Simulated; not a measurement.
# SnS: a single point and what it writes

One self-consistent run on SnS (a database entry, slightly rescaled), nothing relaxed, to see gap or metal, charges, bonding, and the stress on the cell.

Computed, not measured: unnamed code, DFT, r2SCAN, no spin polarisation, plane waves, PAW.

**The experiment to reproduce.**

“Linear dichroism of the optical properties of SnS and SnSe van der Waals crystals”, 2024, arxiv:2409.17412 reports, for a bulk crystal of SnS at 20 K: band gap 1.16 eV (indirect).

The runs below are set against these values where they give the same quantity.

## Step 1: The structure

The structure is orthorhombic, space group Pnma (No. 62). The conventional cell has a = 11.229 Å, b = 3.997 Å, c = 4.349 Å, α = 90.00°, β = 90.00°, γ = 90.00°. Sn (site symmetry m) is surrounded by 3 S at 2.64 to 2.69 Å. S (site symmetry m) has 3 Sn at 2.64 to 2.69 Å as nearest neighbours.

Its coordinates follow in the input file.

It is a restart: the density comes from an earlier run on this cell.

## Step 2: The run

input.yaml reads:

```yaml
crystal:
  lattice:
    - [3.99747659, 0.0, 0.0]
    - [0.0, 4.34901348, 0.0]
    - [0.0, 0.0, 11.22909253]
  atoms:
    - { symbol: Sn, position: [0.25, 0.115, 0.118] }
    - { symbol: Sn, position: [0.25, 0.385, 0.618] }
    - { symbol: Sn, position: [0.75, 0.885, 0.882] }
    - { symbol: Sn, position: [0.75, 0.615, 0.382] }
    - { symbol: S, position: [0.75, 0.522, 0.15] }
    - { symbol: S, position: [0.75, 0.978, 0.65] }
    - { symbol: S, position: [0.25, 0.478, 0.85] }
    - { symbol: S, position: [0.25, 0.022, 0.35] }
  symmetry: { tolerance: 0.0003 }
kpoints:
  mp_grid: { grid: [7, 6, 3], shift: [0, 0, 0] }
  band_path:
    path:
      - [0.0, 0.0, 0.0]
      - [0.0, 0.0, 0.5]
      - [0.5, 0.0, 0.5]
      - [0.5, 0.0, 0.0]
      - [0.0, 0.0, 0.0]
      - [0.0, 0.5, 0.0]
      - [0.0, 0.5, 0.5]
      - [0.5, 0.5, 0.5]
      - [0.5, 0.5, 0.0]
      - [0.0, 0.5, 0.0]
      - [0.0, 0.0, 0.5]
    npoints: 6
magnetization:
  spin_polarized: false
scf:
  occupations: { method: cold, width: 0.1246 }
  lower_state_search: "off"
  max_iter: 200
hamiltonian:
  pseudopotentials: { kind: paw }
  xc: r2scan
basis:
  ecutwfc: 500
  fft_grid_basis: typed
output:
  forces: true
  stress: true
  eigenvalues: true
  bader: true
  populations: true
  elf: true
  write_potential: true
  volumetric_format: npy
  dos:
    e_range: [-12, 8]
    de: 0.05
    projected: { site_lists: { S: [S], Sn: [Sn] } }
checkpoint:
  read: saved_state
```

What it wrote, cut to the lines that bear on the results:

```text
Warning: RAYON_NUM_THREADS=1 ignored (pool sized by the plan → 1); use --threads N
[...]
Pseudopotentials: kind: paw
Pseudopotential: Sn, paw, valence charge 14, recommended cutoff 500 eV (meta_gga), Sn.paw
Pseudopotential: S, paw, valence charge 6, recommended cutoff 500 eV (meta_gga), S.paw
Functional definition: r2SCAN
[...]
Crystal: 8 atoms, lattice volume = 195.219 Å³
Basis set: ecut = 500 eV, 4945 PW (Γ), exchange–correlation on 120×128×360 points (64 copies of the dense FFT grid, shifted against one another)
Bands: 48, of which v1, the nominal top of the filled ones, is band 40 counted from 1 (39 counted from 0)
Symmetry: 8 space group operations
Space group: Pnma (ITA 62), of the structure as read, at distance tolerance 1.7e-3 Å
k-points: 32 of 126
[...]
SCF iter   1: F=—  HF=-27781.653977 eV  |F-HF|=—  |Δ(HF+E_count)|=         —  Δρ=5.91e-4  dr2=4.46e-4  dr2_τ=1.76e-4  ethr=1.28e-6  ⟨swp⟩=2.9  Hψ=9589  notcnv=0
[...]
SCF iter   5: F=-27781.655302 eV  HF=-27781.655302 eV  |F-HF|=2.30e-8  |Δ(HF+E_count)|=   4.74e-7  S|Δr|=  8.62e-12  Δρ=3.74e-6  dr2=1.89e-8  dr2_τ=4.24e-9  ethr=1.25e-10  ⟨swp⟩=11.7  Hψ=11960  notcnv=0
[...]
NSCF: frozen V_eff on 61 k-points
SCF converged after 5 iterations
Stability not checked: this state was not tested for a lower state beside it, because cold or Methfessel-Paxton smearing, or corrected tetrahedra, fill the levels in a way that the test cannot read (fill_not_monotonic; see scf.lower_state_search)
[...]
--- Forces (eV/Å), atoms counted from 1 ---
  atom   1  Sn    -0.00000000     0.21286956     0.20437078
  atom   2  Sn    -0.00000000    -0.21286956     0.20437078
  atom   3  Sn    -0.00000000    -0.21286956    -0.20437078
  atom   4  Sn    -0.00000000     0.21286956    -0.20437078
  atom   5  S      0.00000000    -0.22110098     0.03535829
  atom   6  S      0.00000000     0.22110098     0.03535829
  atom   7  S      0.00000000     0.22110098    -0.03535829
  atom   8  S      0.00000000    -0.22110098    -0.03535829
[...]
--- Stress (GPa, compression-positive) ---
       -0.109085       0.000000       0.000000
        0.000000      -0.118503       0.000000
        0.000000       0.000000       0.393703
  P = ⅓ Tr σ = 0.0554 GPa (0.554 kbar)
--- Band table (eV; the first three rows and the last of 32) ---
[...]
--- Löwdin populations: 8 sites ---
  site symbol       q [e]
     0     Sn     13.5130
     1     Sn     13.5130
     2     Sn     13.5130
     3     Sn     13.5130
     4      S      6.4125
     5      S      6.4125
     6      S      6.4125
     7      S      6.4125
  spilling = 0.003727 (of n_electrons = 80.000000)
--- Bader charges: 8 sites ---
  site symbol  charge [e]  shift [e]
     0     Sn      1.0236     0.0009
     1     Sn      1.0236     0.0009
     2     Sn      1.0236     0.0009
     3     Sn      1.0236     0.0009
     4      S     -1.0236     0.0009
     5      S     -1.0236     0.0009
     6      S     -1.0236     0.0009
     7      S     -1.0236     0.0009
  estimated error of the sums over rays = 4.5e-4 e
```

Wall time 68 s (1 thread of an x86-64 CPU, shared host); peak memory 0.98 GiB.

## Step 3: Forces and stress

Sizes of the largest forces and where they point against the nearest neighbour:

| atom | force (eV/Å) | nearest | distance (Å) | direction |
| --- | --- | --- | --- | --- |
| Sn1 | 0.295 | S8 | 2.64 | towards it |
| Sn2 | 0.295 | S7 | 2.64 | towards it |
| Sn3 | 0.295 | S6 | 2.64 | towards it |
| Sn4 | 0.295 | S5 | 2.64 | towards it |
| S5 | 0.224 | Sn4 | 2.64 | across |
| S6 | 0.224 | Sn3 | 2.64 | across |
| S8 | 0.224 | Sn1 | 2.64 | across |
| S7 | 0.224 | Sn2 | 2.64 | across |

Diagonalising the stress gives -0.12, -0.11, 0.39 GPa, so P = 0.06 GPa (positive in compression).

## Step 4: Band structure

bands.tsv at the labelled points (eV, zero at the valence-band top on the mesh):

| point | band 38 | band 39 | band 40 | band 41 | band 42 | band 43 |
| --- | --- | --- | --- | --- | --- | --- |
| Γ | -1.26 | -0.89 | -0.54 | 1.10 | 3.29 | 3.38 |
| X | -2.20 | -0.66 | -0.66 | 2.91 | 2.91 | 3.07 |
| S | -1.16 | -1.16 | -1.16 | 1.84 | 1.84 | 1.84 |
| Y | -1.10 | -1.02 | -1.02 | 1.45 | 1.45 | 1.93 |
| Γ | -1.26 | -0.89 | -0.54 | 1.10 | 3.29 | 3.38 |
| Z | -1.02 | -0.02 | -0.02 | 1.79 | 1.79 | 2.23 |
| U | -0.85 | 0.00 | 0.00 | 1.74 | 1.74 | 2.22 |
| R | -1.77 | -1.77 | -1.77 | 2.87 | 2.87 | 2.87 |
| T | -2.55 | -1.57 | -1.57 | 3.02 | 3.02 | 3.17 |
| Z | -1.02 | -0.02 | -0.02 | 1.79 | 1.79 | 2.23 |
| X | -2.20 | -0.66 | -0.66 | 2.91 | 2.91 | 3.07 |

The same bands between the corners:

```
distance (1/Å)  band 40  band 41
          0.00    -0.54     1.10
          0.09    -0.56     1.45
          0.19    -0.59     2.18
          0.28    -0.66     2.91
          0.54    -0.59     2.63
          0.80    -0.59     1.50
          1.07    -1.16     1.84
          1.16    -1.11     1.67
          1.25    -1.05     1.51
          1.35    -1.02     1.45
          1.61    -0.25     1.00
          1.87    -0.66     1.36
          2.13    -0.54     1.10
          2.37    -0.54     1.31
          2.61    -0.07     1.47
          2.85    -0.02     1.79
          2.95    -0.01     1.76
          3.04     0.00     1.74
          3.13     0.00     1.74
          3.40    -1.03     2.61
          3.66    -1.62     2.68
          3.92    -1.77     2.87
          4.01    -1.60     2.86
          4.11    -1.56     2.96
          4.20    -1.57     3.02
          4.46    -1.29     2.17
          4.72    -0.68     1.71
          4.99    -0.02     1.79
          5.24    -0.13     1.51
          5.50    -0.65     2.18
          5.76    -0.66     2.91
```

## Step 5: Density of states

States per cell by energy window, from dos.tsv and pdos.tsv (tetrahedra; eV from the Fermi level):

| from | to | total | S p | Sn s | Sn p |
| --- | --- | --- | --- | --- | --- |
| -9.0 | -8.0 | 2.63 | 0.79 | 1.58 | 0.16 |
| -8.0 | -7.0 | 4.07 | 1.35 | 2.21 | 0.25 |
| -7.0 | -6.0 | 1.16 | 0.37 | 0.54 | 0.09 |
| -6.0 | -5.0 | 2.42 | 1.37 | 0.17 | 0.79 |
| -5.0 | -4.0 | 4.99 | 3.28 | 0.15 | 1.44 |
| -4.0 | -3.0 | 6.09 | 4.50 | 0.20 | 1.25 |
| -3.0 | -2.0 | 5.56 | 3.99 | 0.53 | 0.91 |
| -2.0 | -1.0 | 4.84 | 2.71 | 1.15 | 0.85 |
| -1.0 | 0.0 | 0.25 | 0.12 | 0.09 | 0.03 |
| 0.0 | 1.0 | 0.41 | 0.06 | 0.04 | 0.25 |
| 1.0 | 2.0 | 4.59 | 0.75 | 0.31 | 2.93 |

On the mesh the valence top lies at -0.63 eV and the conduction bottom at 0.44 eV on this scale. The bands computed are complete only to about 2.6 eV above the Fermi level.

## Step 6: Charges

By element, from the tables in the log (a charge is positive for electrons lost): Löwdin charges also hold the electrons that the projection spills.

| element | atoms | Bader charge (e) | Bader volume (Å³) | Löwdin charge (e) |
| --- | --- | --- | --- | --- |
| Sn | 4 | +1.02 | 22.4 | +0.49 |
| S | 4 | -1.02 | 26.4 | -0.41 |

Löwdin charges rest on a small set of atomic orbitals that misses 0.4 % of the electrons, so they need not add up to the cell's charge and can differ from Bader's even in sign.

## Step 7: Maps of the fields

Maps in the plane spanned by b and c at height 0.750 along a (axes of the input's cell), one cell: b runs left to right (13 points from zero), c bottom to top (26 points), 90° apart. Near the nuclei they are pseudo-fields.

Valence density. Ten steps from '0' (0.03 e/Å³) to '9' (16.50 e/Å³), finer at the low end (step k begins (100^(k/10) - 1)/99 of the way up):
```
2110000001233
5310000013577
7410000014799
6310000013688
3100000001244
2110000000122
3321000000123
4432000001244
0442100001342
3432100001344
3321000000123
1100000000011
0000001111000
0000012333210
0000124676420
0000125898521
0000124787420
0000012343210
0000012221100
0000123332100
0001234443200
0001342044210
0001244443210
0000123332100
0000011111000
1000000000111
```

ELF. Ten even steps from '0' (0.00) to '9' (0.90):
```
5662000013444
2454000123200
0443000123000
2332000113200
2220000012222
5531000001234
9875100003789
6897410026997
0498510028980
4797310027997
9975100003899
7631001111257
1100146654211
0000465444321
0001554101331
0001442000221
0000333000321
0000122222211
0000245543210
0003689998510
0026897689840
0027980059951
0025886499940
0003689999610
1000257763111
6520001111356
```

Atoms within 0.2 Å of the plane, in fractions of b and c: Sn at (0.89, 0.88), Sn at (0.61, 0.38), S at (0.52, 0.15), S at (0.98, 0.65).

Scans along the contacts give these minima of the density:

| contact | length (Å) | minimum at (fraction) | density (e/Å³) | ELF |
| --- | --- | --- | --- | --- |
| Sn1–S8 | 2.636 | 0.47 | 0.380 | 0.41 |

```
fraction  Sn1–S8
     0.2    4.68
     0.3    1.28
     0.4   0.462
     0.5   0.391
     0.6   0.574
     0.7   0.972
     0.8    1.15
```

(Smooth valence density in e/Å³ at fractions of each contact.)

## Step 8: Outcome

| quantity | value |
| --- | --- |
| largest force | 0.295 eV/Å on Sn |
| pressure | 0.1 GPa |
| formation energy (elements from separate runs) | -0.48 eV/atom |
| gap (mesh and path) | 0.93 eV, indirect |
| least direct gap | 1.23 eV |
| Bader charges | Sn +1.02, S -1.02 e |

It is gapped: 0.93 eV, with the least direct gap at 1.23 eV; within 0.7 eV of the edges the states project mainly on S p (55 %) and Sn s (31 %) below and Sn p (62 %) and S p (15 %) above. A semilocal functional usually gives too small a gap. Against the elements' reference phases (alpha-Sn (diamond), alpha-S8 (Fddd); separate runs with the same functional) the formation energy is -0.48 eV per atom, so it is bound against them, though other compounds may compete. The atoms are not at rest: the largest force, 0.30 eV/Å, acts on Sn. At 0.1 GPa the volume is near equilibrium.

Against the measured gap of SnS, 1.16 eV (indirect; 20 K; “Linear dichroism of the optical properties of SnS and SnSe van der Waals crystals”, 2024, arxiv:2409.17412), the calculated 0.93 eV is off by -19.5 %. 2 values of this kind are on record (1.09 to 1.16 eV); this one was drawn at random. The calculation is for zero temperature, without spin-orbit coupling, at a pressure of 0.1 GPa, and reads a Kohn-Sham gap on the points sampled.
